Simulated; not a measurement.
## Tl₂CdGeTe₄ under compression: one row to predict

The cell was found by a structure search, and a measured cell (COD) relaxes into it.

The calculation used an electronic-structure code, DFT PBE, scalar-relativistic, plane waves, PAW. Cutoff 420 eV, Γ-centred 6×6×6 mesh (8-atom cell), Gaussian smearing of 0.02 eV, no spin polarisation.

```cif
data_structure
_symmetry_space_group_name_H-M 'I-42m'
_symmetry_Int_Tables_number 121
_cell_length_a 8.6268
_cell_length_b 8.6268
_cell_length_c 7.1990
_cell_angle_alpha 90.000
_cell_angle_beta 90.000
_cell_angle_gamma 90.000
_cell_volume 535.76
loop_
_atom_site_label
_atom_site_type_symbol
_atom_site_symmetry_multiplicity
_atom_site_Wyckoff_symbol
_atom_site_fract_x
_atom_site_fract_y
_atom_site_fract_z
_atom_site_occupancy
Tl1 Tl 4 c 0.00000 0.50000 0.00000 1
Cd1 Cd 2 a 0.00000 0.00000 0.00000 1
Ge1 Ge 2 b 0.00000 0.00000 0.50000 1
Te1 Te 8 i 0.82785 0.17215 0.72423 1
```

The cell was set to several volumes, with shape and atoms relaxed at each where symmetry leaves them free. Pressure is positive in compression, and energies count from the lowest row.

| row | V (Å³/atom) | P (GPa) | ΔE (meV/atom) | gap on mesh (eV) |
| --- | --- | --- | --- | --- |
| 1 | 29.467 | 3.46 | 38.4 | 0.00 |
| 2 | 30.471 | ? | ? | ? |
| 3 | 31.476 | 1.42 | 8.5 | 0.15 |
| 4 | 32.480 | 0.65 | 2.1 | 0.32 |
| 5 | 33.485 | 0.01 | 0.0 | 0.46 |
| 6 | 34.490 | -0.51 | 1.6 | 0.61 |
| 7 | 35.494 | -0.94 | 6.1 | 0.74 |
| 8 | 36.834 | -1.41 | 16.0 | 0.88 |

Task: Find B = −V·ΔP/ΔV from rows 4 and 6 and from rows 1 and 3, and from the two its slope B′ and its value B0 at zero pressure.

Result: Rows 4 and 6 give −(32.480 + 34.490)/2 × (-0.51 − (0.65))/(34.490 − 32.480) = 19.3 GPa at a mean pressure of 0.07 GPa. Rows 1 and 3 give −(29.467 + 31.476)/2 × (1.42 − (3.46))/(31.476 − 29.467) = 30.9 GPa at a mean pressure of 2.44 GPa. So B′ = (30.9 − 19.3)/(2.44 − (0.07)) = 4.89 and B0 = 19.3 − 4.89 × (0.07) = 19.0 GPa. A third-order Birch–Murnaghan fit to all the energies gives B0 = 19.1 GPa and B′ = 5.3.

Task: Estimate the pressure and energy of row 2.

Result: From row 5, V0 = 33.485 × (1 + (0.01)/19.0) = 33.503 Å³/atom. Murnaghan's form P = (B0/B′)·[(V0/V)^B′ − 1] gives (19.0/4.89) × [(33.503/30.471)^4.89 − 1] = 2.29 GPa; the computed pressure is 2.33 GPa, so the estimate is off by -0.04 GPa. The work of compression from row 3, with the mean of the two pressures, gives ΔE = 8.5 + (2.29 + 1.42)/2 × (31.476 − 30.471)/160.2 × 1000 = 20.1 meV/atom (1 eV/Å³ = 160.2 GPa); the computed value is 20.3 meV/atom. It has no gap on its mesh.

These runs have no spin–orbit coupling, which can matter for Te and Tl. Kohn–Sham gaps at this level usually fall short of measured ones. The missing spin–orbit coupling can work the other way here. All volumes keep the k mesh of the relaxed cell. A later test with randomly moved atoms came back to the same energy, though modes that don't fit the test's cell weren't probed.

Wall times with 8 atoms in the input, where recorded: PBE cell relaxation (4 runs), 30 s to 3.2 min each; PBE fixed-volume relaxation (7 runs), 68 to 85 s each. They ran on one thread of AMD EPYC 9R45 (Zen 5). Launch command: `dft run input.yaml --threads 1 --pin off --max-ram 2560MiB --backend cpu --events-out ev --progress --plain --runs-dir out`. Each time covers all that its run computed. The hosts were shared, and the program was a development build.
